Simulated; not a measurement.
The cell comes from COD entry 1539275, which wasn't checked; take it as a given geometry.

An input for InRh: DFT, PBE, all-electron PAW with datasets made for the crystal, scalar-relativistic.

```yaml
crystal:
  lattice:
    - [3.196, 0.0, 0.0]
    - [0.0, 3.196, 0.0]
    - [0.0, 0.0, 3.196]
  atoms:
    - { symbol: In, position: [0.5, 0.5, 0.5] }
    - { symbol: Rh, position: [0.0, 0.0, 0.0] }
kpoints:
  mp_grid: { grid: [10, 10, 10] }
  band_path:
    path:
      - [0.0, 0.0, 0.0]
      - [0.0, 0.5, 0.0]
      - [0.5, 0.5, 0.0]
      - [0.0, 0.0, 0.0]
      - [0.5, 0.5, 0.5]
      - [0.0, 0.5, 0.0]
      - [0.5, 0.5, 0.5]
      - [0.5, 0.5, 0.0]
    npoints: 8
scf:
  occupations: { method: fermi_dirac, width: 0.03 }
hamiltonian:
  xc: pbe
  pseudopotentials: { kind: all_electron, datasets: crystal }
output:
  forces: true
  stress: true
  eigenvalues: true
  efg: { contact_densities: true }
```

Set-up and iterations as logged by the program (the results part is left out, to be predicted):

```
hamiltonian.pseudopotentials.datasets: crystal makes datasets for this crystal and solves the spheres of its atoms anew in each pass: cutoff 260.0 eV, the density's 1040.0 eV; for an error of 0.50 meV an atom under PBE, 1.0 meV for the cell; an energy difference from a run of another recipe may be off by several times the error for the cell, under r2SCAN by more, where some 0.1 meV an atom stays at smaller errors; Rh in spheres of 1.376 Å, 17 of its electrons in bands; In in spheres of 1.376 Å, 21 of its electrons in bands
band count auto-derived: 24 (N_el = 38.0; filled up to band 19; 23 by the electrons, moments and atoms)
Engine: dft
Pseudopotentials: kind: all_electron
Pseudopotential: In, paw, valence charge 21, recommended cutoff 260 eV (normal), Koelling and Harmon's equation, gaussian nucleus
Pseudopotential: Rh, paw, valence charge 17, recommended cutoff 260 eV (normal), Koelling and Harmon's equation, gaussian nucleus
Functional definition: PBE
  parameter kappa = 0.804
  parameter beta = 0.06672455060314922
  exchange = pbe_x(kappa = kappa, mu = beta*pi^2/3)
  correlation = pbe_c(beta = beta)
Crystal: 2 atoms, lattice volume = 32.645 Å³
Basis set: ecut = 260 eV, 305 PW (Γ), exchange–correlation on 36×36×36 points (8 copies of the dense FFT grid, shifted against one another)
Bands: 24, of which v1, the nominal top of the filled ones, is band 19 counted from 1 (18 counted from 0)
Symmetry: 48 space group operations
Space group: Pm-3m (ITA 221), of the structure as read, at distance tolerance 3.2e-5 Å
k-points: 56 of 1000
Non-local potential: In, projectors of the file, l = 0: 3, l = 1: 3, l = 2: 2
Non-local potential: Rh, projectors of the file, l = 0: 3, l = 1: 2, l = 2: 2
PAW form: soft (Blöchl's): semilocal exchange-correlation on the pseudo side does not see the compensation charge
PAW one-centre angular grid: In, 590 points (default); XC on its mesh's 1869 points in the sphere
PAW one-centre angular grid: Rh, 590 points (default); XC on its mesh's 1879 points in the sphere
Initial density: superposition of atomic densities (neutral atoms: chi_scale 0, normalization atom)
Initial wavefunctions: pseudopotential atomic-orbital guess
Functional: x = pbe(κ = 0.804, μ = 0.2195149727645171), c = pbe(β = 0.06672455060314922)
iter 1 solved again at ethr=1.97e-3 eV; its pass at ethr=1.00e-1 eV (dr2=7.47e-1 eV) is discarded
SCF iter   1: F=—  HF=-290234.260075 eV  |F-HF|=—  |Δ(HF+E_count)|=         —  Δρ=4.86e-2  dr2=7.75e-1  ethr=1.97e-3  ⟨swp⟩=3.3  Hψ=6533  notcnv=0
SCF iter   2: F=—  HF=-290234.097114 eV  |F-HF|=—  |Δ(HF+E_count)|=   1.63e-1  Δρ=2.41e-2  dr2=2.30e-1  ethr=1.97e-3  ⟨swp⟩=2.0  Hψ=2690  notcnv=0
SCF iter   3: F=—  HF=-290234.043882 eV  |F-HF|=—  |Δ(HF+E_count)|=   5.32e-2  Δρ=1.01e-2  dr2=4.67e-2  ethr=6.07e-4  ⟨swp⟩=2.2  Hψ=2701  notcnv=0
SCF iter   4: F=—  HF=-290234.035807 eV  |F-HF|=—  |Δ(HF+E_count)|=   8.08e-3  Δρ=8.39e-3  dr2=3.92e-2  ethr=1.23e-4  ⟨swp⟩=3.1  Hψ=3456  notcnv=0
SCF iter   5: F=—  HF=-290234.030874 eV  |F-HF|=—  |Δ(HF+E_count)|=   4.93e-3  Δρ=4.13e-3  dr2=4.97e-3  ethr=1.03e-4  ⟨swp⟩=3.0  Hψ=3056  notcnv=0
SCF iter   6: F=—  HF=-290234.033019 eV  |F-HF|=—  |Δ(HF+E_count)|=   2.14e-3  Δρ=4.83e-3  dr2=8.26e-3  ethr=1.31e-5  ⟨swp⟩=2.6  Hψ=2655  notcnv=0
SCF iter   7: F=—  HF=-290234.032867 eV  |F-HF|=—  |Δ(HF+E_count)|=   1.53e-4  Δρ=3.47e-3  dr2=4.65e-3  ethr=1.31e-5  ⟨swp⟩=2.0  Hψ=2427  notcnv=0  defer=1
iter 8 solved again at ethr=7.66e-7 eV; its pass at ethr=1.22e-5 eV (dr2=2.91e-4 eV) is discarded
SCF iter   8: F=—  HF=-290234.032110 eV  |F-HF|=—  |Δ(HF+E_count)|=   7.57e-4  Δρ=8.81e-4  dr2=2.83e-4  ethr=7.66e-7  ⟨swp⟩=2.1  Hψ=5363  notcnv=0  defer=2
SCF iter   9: F=—  HF=-290234.032068 eV  |F-HF|=—  |Δ(HF+E_count)|=   4.17e-5  Δρ=9.10e-5  dr2=2.56e-6  ethr=7.45e-7  ⟨swp⟩=3.0  Hψ=2596  notcnv=0
SCF iter  10: F=—  HF=-290234.032066 eV  |F-HF|=—  |Δ(HF+E_count)|=   2.76e-6  Δρ=2.66e-5  dr2=3.07e-7  ethr=6.73e-9  ⟨swp⟩=3.0  Hψ=2632  notcnv=0
SCF iter  11: F=-290234.032066 eV  HF=-290234.032066 eV  |F-HF|=1.27e-8  |Δ(HF+E_count)|=   1.05e-8  Δρ=6.08e-6  dr2=1.41e-8  ethr=8.07e-10  ⟨swp⟩=3.0  Hψ=2505  notcnv=0
```

Question: What pressure will this run report?

Answer: 6.40 GPa (positive in compression).

Question: Is there a band gap?

Answer: none: bands cross the Fermi level, a metal.

Run time: the run behind this (2 atoms in its input) took 44 s of wall time on one thread (processor not recorded). The program was a development build.
